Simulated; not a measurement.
Predict the output of the script below (the Python package of the program (0.2.0)).

Script `plus_u.py`:
```python
"""How the states of Nb2CS2 follow the Hubbard U."""

import dft as az
from ase import Atoms
import numpy as np


def count_gap(report):
    # lowest empty less highest filled band, counting bands; zero where they overlap
    return max(report.get("gap_by_band_count_ev") or 0.0, 0.0)


def main() -> None:
    atoms = Atoms(
        ["Nb", "Nb", "C", "S", "S"],
        scaled_positions=[
            (1 / 3, 2 / 3, 0.141),
            (2 / 3, 1 / 3, 0.859),
            (0.0, 0.0, 0.0),
            (1 / 3, 2 / 3, 0.667),
            (2 / 3, 1 / 3, 0.333),
        ],
        cell=[
            (3.269, 0.0, 0.0),
            (-1.6345, 2.831037, 0.0),
            (0.0, 0.0, 8.547),
        ],
        pbc=True,
    )
    structure = az.Crystal.from_ase(atoms)

    calc = (
        structure.calculation()
        .occupations("Marzari-Vanderbilt")
        .functional("lda")
        .scf(max_iterations=200, lower_state_search="standard")
        .kpoints(spacing=0.29)
        .basis(16 * az.Ha, density_ratio=4)
        .accuracy("low")
        .band_table()
    )
    rows = []
    for u in [1.0, 3.0, 5.0, 7.0]:
        rep = calc.hubbard("Nb", "d", u_eff=u, double_counting="amf").run(threads=1).report
        shell = rep["hubbard"]["n_scf"]
        rows.append((u, count_gap(rep), sum(shell) / len(shell), rep["n_iterations"]))
    print("      U_eff eV  gap by band count eV  Nb d occupation (projector)      iterations")
    for row in rows:
        print(f"{str(row[0]):>14s}  {row[1]:20.3f}  {row[2]:27.4f}  {row[3]:14d}")


if __name__ == "__main__":
    main()
```

`python plus_u.py` gives:
```text
      U_eff eV  gap by band count eV  Nb d occupation (projector)      iterations
           1.0                 0.000                       4.0349               9
           3.0                 0.000                       4.0337               9
           5.0                 0.000                       4.0321               9
           7.0                 0.000                       4.0300              10
```

No spin polarisation was allowed. U, its shell and the double counting are chosen to explore, and aren't derived for this compound. For a metal this k-point mesh is coarse: on a finer one energies can move by several to tens of meV an atom and pressures by half a GPa or more, differences at one mesh by less. A gap by band count of zero or less means overlapping bands, a metal. A Hubbard U without spin forces both spins into the same orbitals, which can open a gap or pick a state that a spin-polarised run wouldn't. The structure is a deposited one; some such entries were measured under pressure or heat, so a shift against it needn't be the functional's error alone. Levels are Kohn-Sham eigenvalues on this mesh, without spin-orbit coupling. Shell occupations and the effect of U depend on the projectors; a run with no .spin step is spin-unpolarised, and each U may end in a state that isn't the lowest. The whole script took 13 s on 1 thread of Arm Neoverse V2, on a shared host, peak memory 0.44 GiB.

(A comment or docstring line of the script was reworded after the run, the code is as it ran.)
